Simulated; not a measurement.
## Levels of theory for ZnO (F-43m)

All numbers come from an electronic-structure code. Calculated for a static, non-magnetic cell.

A 2-atom cell of ZnO started from a crystallographic database, relaxed with r2SCAN. Space group F-43m (No. 216), cubic; conventional cell a = 4.553 Å, 11.80 Å³ an atom. Zn is surrounded by 4 O at 1.97 Å; O is surrounded by 4 Zn at 1.97 Å.

```
CELL_PARAMETERS angstrom
0.00000 2.27640 2.27640
2.27640 0.00000 2.27640
2.27640 2.27640 0.00000
ATOMIC_POSITIONS crystal
Zn 0.00000 0.00000 0.00000
O 0.25000 0.25000 0.25000
```

Relaxed lattice by functional, symmetry kept:

| functional | k mesh | a (Å) | volume (Å³/atom) |
| --- | --- | --- | --- |
| PBE | 8×8×8 | 4.619 | 12.32 |
| r2SCAN | 8×8×8 | 4.553 | 11.80 |
| PBEsol | 8×8×8 | 4.549 | 11.76 |
| LDA | 8×8×8 | 4.490 | 11.32 |
| HSE06 | 6×6×6 | 4.570 | 11.93 |

Gaps on the r2SCAN cell, each the least over its mesh and the special points:
```csv
level,k mesh,gap (eV),kind,edges,least direct gap (eV),rough cost
LDA,10×10×10,0.64,direct,Γ,0.64,2.2 core-seconds
PBE,10×10×10,0.70,direct,Γ,0.70,2.9 core-seconds
r2SCAN,10×10×10,1.13,direct,Γ,1.13,5 core-seconds
HSE06,6×6×6,2.41,direct,Γ,2.41,50 core-seconds
DDH-PBE0,6×6×6,2.47,direct,Γ,2.47,60 core-seconds
PBE0,6×6×6,3.10,direct,Γ,3.10,50 core-seconds
r2SCAN0,6×6×6,3.42,direct,Γ,3.42,60 core-seconds
Hartree-Fock,6×6×6,11.19,direct,Γ,11.19,60 core-seconds
```
PBE: smearing of 0.02 eV; the others have fixed occupations.
Wave cutoffs: 420 eV, 500 eV (r2SCAN, r2SCAN0).
Costs come from shared machines and give only the order; PBE's includes the band path. The runs had 2 threads of Arm Neoverse V1, on a shared host.

HSE06 gives a direct gap of 2.41 eV at Γ.

r2SCAN covers 25 % of the step from PBE to HSE06, while HSE06 needs about 10 times r2SCAN's cost (on a coarser mesh). All these functionals give a gap of the same kind, direct.

On the PBEsol cell (a = 4.549 Å), with PBEsol: The optical mode at Γ lies at 381 cm⁻¹ without the longitudinal term. With the long-range field the highest mode reaches 527 cm⁻¹. By the program's warning the force constants, and with them frequencies and ε⁰, aren't converged on this mesh. The clamped-ion dielectric constant comes out as 5.64 in all directions. With the ions relaxed, ε⁰ is 10.8 in all directions. Born charges, averaged over directions: Zn +2.14, O -2.14 e.

The meshes of the hybrids are coarse, so their gaps aren't converged to the digits shown.
